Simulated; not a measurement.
# Cs2ZrF6: the cost of one run

Method: reference: DFT PBE, plane waves, PAW, scalar-relativistic, no spin polarisation.

## Step 1: The structure to begin with

Symmetry: P-3m1, No. 164, trigonal system. Conventional cell: a = 6.462 Å, b = 6.462 Å, c = 5.050 Å, α = 90.00°, β = 90.00°, γ = 120.00°. Zr (site symmetry -3m) has 6 F at 2.05 Å as nearest neighbours. F (site symmetry m) has 1 Zr at 2.05 Å as nearest neighbours. Around Cs (site symmetry 3m) lie 12 F at 3.16 to 3.28 Å.

Structure file:

```
CELL_PARAMETERS angstrom
3.23083 5.59596 0.00000
-3.23083 5.59597 0.00000
0.00000 0.00000 5.05038
ATOMIC_POSITIONS crystal
Zr 0.00000 0.00000 0.00000
F 0.16000 0.68000 0.19800
F 0.16000 0.16000 0.19800
F 0.68000 0.16000 0.19800
F 0.84000 0.32000 0.80200
F 0.32000 0.84000 0.80200
F 0.84000 0.84000 0.80200
Cs 0.33330 0.33340 0.69200
Cs 0.66670 0.66660 0.30800
```

## Step 2: Reference

Input file input.yaml:

```yaml
crystal:
  lattice:
    - [3.230833, 5.595964, 0.0]
    - [-3.230833, 5.595964, 0.0]
    - [0.0, 0.0, 5.050382]
  atoms:
    - { symbol: Zr, position: [0.0, 0.0, 0.0] }
    - { symbol: F, position: [0.16, 0.68, 0.198] }
    - { symbol: F, position: [0.16, 0.16, 0.198] }
    - { symbol: F, position: [0.68, 0.16, 0.198] }
    - { symbol: F, position: [0.84, 0.32, 0.802] }
    - { symbol: F, position: [0.32, 0.84, 0.802] }
    - { symbol: F, position: [0.84, 0.84, 0.802] }
    - { symbol: Cs, position: [0.3333, 0.3334, 0.692] }
    - { symbol: Cs, position: [0.6667, 0.6666, 0.308] }
  symmetry: { tolerance: 0.0003 }
kpoints:
  mp_grid: { grid: [3, 3, 4], shift: [0, 0, 0] }
magnetization:
  spin_polarized: false
scf:
  occupations: { method: fermi_dirac }
hamiltonian:
  pseudopotentials: { kind: paw }
  xc: pbe
basis:
  ecutwfc: 420
output:
  forces: true
  stress: true
  eigenvalues: true
  write_density: true
  write_potential: true
  elf: true
  volumetric_format: npy
```

Command:

```
dft run input.yaml --threads 1 --pin off --max-ram 2560MiB --backend cpu --events-out ev --progress --plain --runs-dir out
```

What time and memory should one allow on 1 thread of Arm Neoverse V1, shared host?

About 7 s, with a peak of 0.43 GiB.
